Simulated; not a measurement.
SnIr, DFT, PBEsol, PAW with the program's default frozen-core files, scalar-relativistic, run on 1 thread of Arm Neoverse V2 on a shared host.

The cell is COD entry 1538816, as deposited and not checked against the literature; nothing was relaxed. It differs from other determinations. The listed cell was then made from it by scaling, straining or moving an atom.

Command: `dft run input.yaml --threads 1 --pin off --max-ram 4096MiB --backend cpu --events-out ev --progress --plain --runs-dir out`

```yaml
crystal:
  lattice:
    - [3.9932222075, 0.0, 0.0]
    - [-1.9966111038, 3.4582318747, 0.0]
    - [0.0, 0.0, 5.6487044563]
  atoms:
    - { symbol: Sn, position: [0.3333333333, 0.6666666667, 0.25] }
    - { symbol: Sn, position: [0.6666666667, 0.3333333333, 0.75] }
    - { symbol: Ir, position: [0.0, 0.0, 0.0] }
    - { symbol: Ir, position: [0.0, 0.0, 0.5] }
kpoints:
  mp_grid: { grid: [11, 11, 7] }
scf:
  occupations: { method: fermi_dirac, width: 0.05 }
hamiltonian:
  xc: pbesol
  pseudopotentials: { kind: paw }
output:
  forces: true
  stress: true
  eigenvalues: true
  efg: { contact_densities: true }
```

Task: How large is the problem that the program sets up?

Result: 64 irreducible k-points, 1543 plane waves at Γ, 38 bands.

Task: Estimate the wall time and the peak memory.

Result: 10 s of wall time for 6 SCF iterations, with a peak of 0.49 GiB. Times on shared machines scatter by tens of per cent.

Task: And the same cell and mesh by all-electron PAW (datasets made for this crystal), asked for forces, stress, eigenvalues, efg, on the same hardware?

Result: 52 s, peak memory 1.2 GiB.
